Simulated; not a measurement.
## TlI, one cell by several methods

```
Tl I
1.0
     4.19800    0.00000    0.00000
     0.00000    4.19800    0.00000
     0.00000    0.00000    4.19800
Tl I
1 1
Direct
  0.00000 0.00000 0.00000
  0.50000 0.50000 0.50000
```

Atoms are numbered in the order listed.

The cell is COD entry 9008795, as deposited and not checked against the literature; nothing was relaxed.

Spin–orbit coupling is left out, though it moves levels of the heavy atoms by tenths of an eV or more.

Levels of theory: DFT, LDA, PAW with the program's default frozen-core files, scalar-relativistic; DFT, LDA, all-electron LAPW, scalar-relativistic.

For PAW: a Γ-centred 6×6×6 k mesh, Fermi–Dirac smearing of 0.03 eV, cutoff 420 eV, no spin polarisation; the PAW files were made with PBE, and the program remakes their frozen cores for this functional. LAPW targets a basis error of 0.5 meV/atom. The runs share mesh, smearing and spin set-up. Plane-wave (PAW) pressures include the program's estimate of the Pulay term.

Stress and pressure are positive in compression.

Levels count from the top of the valence band.

PAW results:

```
                      quantity     PAW
                pressure (GPa)   -2.14
                 band gap (eV)   1.469
highest filled level at M (eV)  -0.221
  lowest empty level at M (eV)   4.622
highest filled level at R (eV)  -1.784
  lowest empty level at R (eV)   1.469
highest filled level at Γ (eV)  -1.003
  lowest empty level at Γ (eV)   5.690
```

Question: What does LAPW (all electrons) give for the same quantities?

Answer: 
```json
{"quantity": "pressure (GPa)", "LAPW": "-2.13"}
{"quantity": "band gap (eV)", "LAPW": "1.468"}
{"quantity": "highest filled level at M (eV)", "LAPW": "-0.222"}
{"quantity": "lowest empty level at M (eV)", "LAPW": "4.621"}
{"quantity": "highest filled level at R (eV)", "LAPW": "-1.785"}
{"quantity": "lowest empty level at R (eV)", "LAPW": "1.468"}
{"quantity": "highest filled level at Γ (eV)", "LAPW": "-1.004"}
{"quantity": "lowest empty level at Γ (eV)", "LAPW": "5.688"}
```

Of two timed runs behind this (inputs of 2 atoms), the shorter took 5.3 s of wall time and the longer 9.4 s, on one thread of Intel Xeon Platinum 8488C (Sapphire Rapids). Launch command: `dft run input.yaml --threads 1 --pin off --max-ram 2048MiB --backend cpu --events-out ev --progress --plain --runs-dir out`. The hosts were shared, so the times are rough. The program was a development build.
